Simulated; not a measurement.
A run of the program is set up as follows.

The input input.yaml:

```yaml
crystal:
  lattice:
    - [2.9083, 0.0, 0.0]
    - [0.0, 2.9083, 0.0]
    - [0.0, 0.0, 2.9083]
  atoms:
    - { symbol: Zn, position: [0.5, 0.5, 0.5] }
    - { symbol: Ni, position: [0.0, 0.0, 0.0], spin: 1.0 }
hamiltonian:
  xc: r2scan
  pseudopotentials: { kind: paw }
magnetization:
  spin_polarized: true
kpoints:
  mp_grid: { grid: [9, 9, 9] }
scf:
  occupations: { method: fermi_dirac, width: 0.05 }
output:
  forces: true
  stress: true
  eigenvalues: true
relax:
  f_tol: 0.01
  max_steps: 40
  cell: { stress_tol: 0.05, p_target: 5.0 }
```

Potentials or basis: built-in PAW.

Launch:

```console
$ dft run input.yaml --threads 2 --pin off --max-ram 5632MiB --backend cpu --events-out ev --progress --plain --runs-dir out
```

Problem. What does it give for the site moments?

Solution. Zn -0.00; Ni +0.21 μB.

Problem. What does it give for the net moment?

Solution. 0.19 μB per cell.

Problem. Estimate the relaxed cell.

Solution. a = 2.824 Å, b = 2.824 Å, c = 2.824 Å, α = 90.00°, β = 90.00°, γ = 90.00°.

Step by step:
```csv
step,energy change (eV),largest force (eV/Å),volume (Å³)
1,0.0000,0.0000,24.60
2,-0.0424,0.0000,23.23
3,-0.0293,0.0000,22.41
4,-0.0336,0.0000,22.54
5,-0.0334,0.0000,22.54
6,-0.0323,0.0000,22.54
7,-0.0321,0.0000,22.53
8,-0.0321,0.0000,22.53
```

Caveat: the magnetic or orbital state may not be the lowest; the plane-wave basis is chosen anew once the cell has moved, so the energies of steps on either side of that aren't comparable; the PAW data sets come from PBE, with cores solved anew for the run's functional, which leaves a small shift of forces and pressure.

Timing: the r2SCAN cell relaxation behind this (2 atoms in its input) took 32 s on 2 threads of Arm Neoverse V2, with a peak memory of 0.4 GiB. The host was shared with other jobs. The program was a development build.
